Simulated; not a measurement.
**MgSiH6O6: field gradients at two levels of theory**

Cell: a computed structure from the Materials Project (it need not be an observed phase), atoms as given.

Space group P2_1 (No. 4); a = 5.1413, b = 5.2367, c = 7.3901 Å, β = 90.09°.

```csv
site,Wyckoff,site symmetry,x,y,z
Mg,2a,1,0.2525,0.9996,0.2490
Si,2a,1,0.7487,0.4982,0.2494
H5,2a,1,0.5103,0.6350,0.4925
H7,2a,1,0.0064,0.8803,0.9895
H9,2a,1,0.7251,0.0515,0.2323
H11,2a,1,0.1894,0.4623,0.2836
H13,2a,1,0.0897,0.3159,0.5595
H15,2a,1,0.5662,0.1545,0.9512
O17,2a,1,0.6260,0.4852,0.4787
O19,2a,1,0.1288,0.0253,0.9794
O21,2a,1,0.0911,0.3023,0.6943
O23,2a,1,0.5461,0.1577,0.8171
O25,2a,1,0.0497,0.3386,0.3156
O27,2a,1,0.6021,0.1926,0.1985
```

One atom of each set is listed.

First run. All values are calculated (DFT, PBE, plane waves and PAW, scalar-relativistic, 420 eV cutoff, Γ-centred 5×4×3 k-points, Fermi–Dirac smearing 0.02 eV), not measured.

```tsv
site	V_zz (10²¹ V/m²)	η
Mg	0.32	0.90
Si	0.47	0.61
H5	3.37	0.10
H7	3.42	0.11
H9	2.76	0.09
H11	3.12	0.09
H13	2.98	0.09
H15	3.07	0.09
O17	10.96	0.97
O19	10.90	0.93
O21	9.74	0.90
O23	10.21	0.92
O25	10.06	0.84
O27	9.05	1.00
```

Second run. The same atoms and settings, except that the functional is r2SCAN and the cutoff is 500 eV.

Task: What does the second run give?

Result: 

```json
{"site": "Mg", "V_zz": "0.31", "η": "0.97", "change of V_zz": "-0.01"}
{"site": "Si", "V_zz": "0.47", "η": "0.59", "change of V_zz": "0.00"}
{"site": "H5", "V_zz": "3.29", "η": "0.11", "change of V_zz": "-0.08"}
{"site": "H7", "V_zz": "3.33", "η": "0.11", "change of V_zz": "-0.09"}
{"site": "H9", "V_zz": "2.66", "η": "0.10", "change of V_zz": "-0.10"}
{"site": "H11", "V_zz": "3.03", "η": "0.09", "change of V_zz": "-0.09"}
{"site": "H13", "V_zz": "2.89", "η": "0.10", "change of V_zz": "-0.09"}
{"site": "H15", "V_zz": "2.98", "η": "0.10", "change of V_zz": "-0.09"}
{"site": "O17", "V_zz": "11.43", "η": "0.94", "change of V_zz": "+0.47"}
{"site": "O19", "V_zz": "11.35", "η": "0.90", "change of V_zz": "+0.45"}
{"site": "O21", "V_zz": "10.18", "η": "0.87", "change of V_zz": "+0.44"}
{"site": "O23", "V_zz": "10.60", "η": "0.89", "change of V_zz": "+0.39"}
{"site": "O25", "V_zz": "10.53", "η": "0.82", "change of V_zz": "+0.47"}
{"site": "O27", "V_zz": "9.44", "η": "0.98", "change of V_zz": "+0.39"}
```

The largest change of V_zz is on O25, from 10.06 to 10.53. In per cent, |V_zz| changes by -3 to -2 on H, +4 to +5 on O (all sites that start above 0.5).

For the second run: At this cell the r2SCAN pressure is -6 GPa, so with r2SCAN the cell would shrink if it were relaxed. The entry's cell may itself be off. The largest force is 0.6 eV/Å, so the atoms aren't at the calculated equilibrium and relaxing them would move these values.

Time and hardware: of two timed runs behind this (inputs of 28 atoms), the shorter took 72 s of wall time and the longer 2.3 min, on one thread of Arm Neoverse V1. Launch command: `dft run input.yaml --threads 1 --pin off --max-ram 2560MiB --backend cpu --events-out ev --progress --plain --runs-dir out`. The hosts were shared with other jobs. The program was a development build.
